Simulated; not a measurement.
What moves the gap on the k mesh of MgSe?

```yaml
crystal:
  lattice:
    - [0.00000, 2.72550, 2.72550]
    - [2.72550, 0.00000, 2.72550]
    - [2.72550, 2.72550, 0.00000]
  atoms:
    - { symbol: Mg, position: [0.00000, 0.00000, 0.00000] }
    - { symbol: Se, position: [0.50000, 0.50000, 0.50000] }
```

Atoms are numbered in the order listed.

The cell is COD entry 9008673, as deposited and not checked against the literature; nothing was relaxed. It is an old determination, and later ones may differ.

Level of theory: DFT, PBE, all-electron LAPW, scalar-relativistic.

Settings: a Γ-centred 8×8×8 k mesh, Fermi–Dirac smearing of 0.02 eV, basis error target 1 meV/atom, no spin polarisation.

Semilocal functionals give too small gaps.

In this reference run the gap on the k mesh is 1.82 eV. Each change below is made alone, on the same k mesh, with fractional coordinates held unless an atom is moved; x, y and z are the Cartesian axes.

(1) Order the changes by the shift of the gap on the k mesh, most negative first.
A. volume scaled by 1.04
B. x and y strained by -1.5 %, z held
C. volume scaled by 0.98
D. xy engineering shear strain of -3 %
E. volume scaled by 0.96

Results:

(1) D (-0.17 eV), A (-0.07 eV), B (-0.02 eV), C (+0.03 eV), E (+0.07 eV).

Cost: 6 timed runs behind this (inputs of 2 atoms) took 4.1 to 12 s of wall time each (median 6.1 s), on one thread of Arm Neoverse V1 (where recorded). Launch command of the longest: `dft run input.yaml --threads 1 --pin off --max-ram 2048MiB --backend cpu --events-out ev --progress --plain --runs-dir out`. Some hosts were shared with other jobs. The program was a development build.
